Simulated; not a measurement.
Input and command of a calculation (plane waves; scalar-relativistic PAW potentials unless the input names others):

```yaml
crystal:
  lattice:
    - [0.0, 3.736150885, 2.4284980752]
    - [3.736150885, 0.0, 2.4284980752]
    - [3.736150885, 3.736150885, 0.0]
  atoms:
    - { symbol: Na, position: [0.0, 0.0, 0.0] }
    - { symbol: I, position: [0.5, 0.5, 0.5] }
basis:
  ecutwfc: 420
kpoints:
  mp_grid: { grid: [8, 8, 8] }
hamiltonian:
  xc: lda
scf:
  occupations: { method: fermi_dirac, width: 0.3 }
  n_extra_bands: 0
  max_iter: 50
output:
  forces: true
  eigenvalues: true
  stress: true
```

```bash
dft run input.yaml --threads 1 --pin off --max-ram 1228MiB --backend cpu --events-out ev --progress --plain --runs-dir out
```

Q: What is wrong with this input?

A: The program refuses it, because of too few bands (scf.n_extra_bands: not typed → 0). Also changed, but not at fault: scf.occupations: {"method": "gaussian", "width": 0.05} → {"method": "fermi_dirac", "width": 0.3}. With the sound run's settings it is accepted.

Abridged log:
```
Error: inconsistent input (scf.n_extra_bands, scf.occupations.method): n_bands = 13 leaves no empty band above the 13 bands per channel that the deck's 26 electrons occupy, and the occupations search for the Fermi level (a smearing at a finite width, or tetrahedra): a level found among occupied bands alone can fill a metal as an insulator; raise scf.n_extra_bands until at least 14 bands are solved (omitted, it auto-derives to 19) (see scf.n_extra_bands in the input reference)
```